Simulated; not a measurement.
## CsBr: convergence with k mesh

The system is CsBr.

```
Cs Br
1.0
     0.00000    3.66104    3.66104
     3.66104    0.00000    3.66104
     3.66104    3.66104    0.00000
Cs Br
1 1
Direct
  0.00000 0.00000 0.00000
  0.50000 0.50000 0.50000
```

The cell comes from a database or a generator and needn't be the stable form of this composition.

| Property | Result |
| --- | --- |
| Program | unnamed code |
| Task | convergence study |
| Functional | LDA |
| Potentials or basis | all-electron LAPW, scalar-relativistic |
| Cutoff | 104 eV (chosen from the basis error) |
| Basis error allowed | 0.001 eV/atom |
| k mesh | 1 × 1 × 1 |
| Occupations | fermi-dirac, width 0.05 eV |
| Spin | no spin polarisation |

These are the settings of the first run; the series varies k mesh, with any setting tied to it.

Hardware: 1 thread of Arm Neoverse V1 (shared host).

| k mesh | energy less the tightest run, at zero smearing (meV/atom) | pressure (GPa) | gap on the mesh (eV) | SCF cycles | CPU time (s) | peak memory (GiB) |
| --- | --- | --- | --- | --- | --- | --- |
| 1 × 1 × 1 | 1125.20 | 5.46 | 3.442 | 7 | 1.1 | 0.21 |
| 2 × 2 × 2 | 18.94 | -1.33 | 3.912 | 7 | 1.4 | 0.21 |
| 3 × 3 × 3 | 1.06 | -1.47 | 3.939 | 7 | 1.6 | 0.21 |
| 4 × 4 × 4 | 0.08 | -1.48 | 3.941 | 7 | 2.2 | 0.22 |
| 5 × 5 × 5 | 0.00 | -1.48 | 3.941 | 7 | 2.6 | 0.23 |
| 6 × 6 × 6 | 0.00 | -1.48 | 3.941 | 7 | 3.6 | 0.24 |
| 7 × 7 × 7 | 0.00 | -1.48 | 3.941 | 7 | 4.2 | 0.24 |
| 9 × 9 × 9 | 0.00 | -1.48 | 3.941 | 7 | 6.8 | 0.27 |

Against the tightest run, the energy stays within 1 meV/atom from 4 × 4 × 4 on; the pressure stays within 0.1 GPa from 3 × 3 × 3 on; the gap on the mesh stays within 0.01 eV from 3 × 3 × 3 on. Meshes of other sizes hit other points, so gaps and Fermi surfaces needn't settle smoothly. The tightest run that finished is the yardstick and may itself not be fully converged.

Caveat, for the tightest run too: spin-orbit coupling is left out, which moves the levels of the heavy elements; an odd mesh through Γ misses points on the zone boundary, where band edges often lie.
